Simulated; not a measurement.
Runs of the program on CaC2. The structure is tetragonal, space group I4/mmm (No. 139). Conventional cell: a = 3.869 Å, b = 3.869 Å, c = 6.404 Å, α = 90.00°, β = 90.00°, γ = 90.00°. Ca (site symmetry 4/mmm) has 10 C at 2.58 to 2.81 Å as nearest neighbours. Around C (site symmetry 4mm) lie 1 C at 1.25 Å. The cell comes from a database or a generator and needn't be the stable form of this composition.

```csv
level,cutoff (eV),gap on the mesh (eV),pressure (GPa),relaxed volume (Å³/atom)
RPBE,420,1.62,0.0,16.88
PBEsol,420,1.05,0.0,15.42
revPBE,420,(c),0.0,16.69
LDA,420,0.87,0.0,(a)
BLYP,420,(d),0.0,(b)
r2SCAN,500,1.66,0.0,15.93
```

Alike in all rows: task relaxation of cell and atoms; potentials or basis built-in PAW; no spin polarisation; cell relaxed; k mesh 10 × 10 × 10; smearing fermi-dirac 0.05 eV.

**Question.** Fill in the values left out.

**Answer.** (a) 14.77; (b) 16.75; (c) 1.56; (d) 1.72.

Caveats: the plane-wave basis is chosen anew once the cell has moved, so the energies of steps on either side of that aren't comparable; the PAW data sets come from PBE, with cores solved anew for the run's functional, which leaves a small shift of forces and pressure.

A k mesh can miss the band edges.

Runs at the PBE level aren't shown here.

Time and hardware: 6 timed runs behind this (inputs of 3 atoms) took 13 to 17 s of wall time each (median 16 s), on 2 threads of Intel Xeon Platinum 8259CL (Skylake/Cascade Lake). Among them: PBEsol cell relaxation, 13 s; BLYP cell relaxation, 17 s. Each time covers all that its run computed. The hosts were shared with other jobs. The program was a development build.
